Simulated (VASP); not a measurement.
A run of VASP 6.6.1 is set up as follows.

INCAR

```
PREC     = Accurate       # precision mode
ENCUT    = 520            # plane-wave cutoff, eV
EDIFF    = 1E-7           # SCF threshold, eV
ISMEAR   = -1             # smearing method
SIGMA    = 0.05           # smearing width, eV
LREAL    = F              # projectors in reciprocal space
LASPH    = T              # aspherical terms in the spheres
NELM     = 60             # most SCF steps
ALGO     = Normal         # electronic algorithm
ISIF     = 2              # what is computed and relaxed
LWAVE    = F              # write WAVECAR
LCHARG   = F              # write CHGCAR
GGA      = PS             # functional
NBANDS   = 25             # bands
```

KPOINTS

```
regular mesh
0
Gamma
  9 9 5
```

The input POSCAR:

```
CuO
1.0
    1.9909680000     -2.1535500000      0.0000000000
    1.9909680000      2.1535500000      0.0000000000
    0.0000000000      0.0000000000      5.1559280000
Cu O
2 2
Direct
    0.5000000000      0.0000000000      0.0000000000
    0.0000000000      0.5000000000      0.5000000000
    0.5000000000      0.5000000000      0.2500000000
    0.5000000000      0.5000000000      0.7500000000
```

Potentials or basis: VASP PAW PBE potentials, release 64 (Cu, O).

Command:

```bash
$ cat potpaw_PBE.64/Cu/POTCAR potpaw_PBE.64/O/POTCAR > POTCAR
$ mpirun -np 1 vasp_std > vasp.out
```

**Question.** Predict the pressure.

**Answer.** -5.4 GPa.

**Question.** Predict the band gap on the k mesh.

**Answer.** None (metal or under the smearing width).

Stress tensor (GPa, compression positive):
```
-3.98  0.00  0.00
 0.00 -5.46  0.00
 0.00  0.00 -6.69
```

Caveat: the PAW data sets were made with another functional, which shifts forces and pressure a little; the run has no spin polarisation; semilocal functionals often make such compounds metallic where correlation or magnetic order opens a gap, which also shifts bond lengths. With open d or f shells a metallic result of PBEsol can be an artefact of self-interaction; +U or a hybrid may open a gap.

The PBEsol single point behind this (4 atoms in its input) took 32 s of wall time on one MPI rank of Intel Xeon 6975P-C (Granite Rapids). The host was shared, so the time is rough.
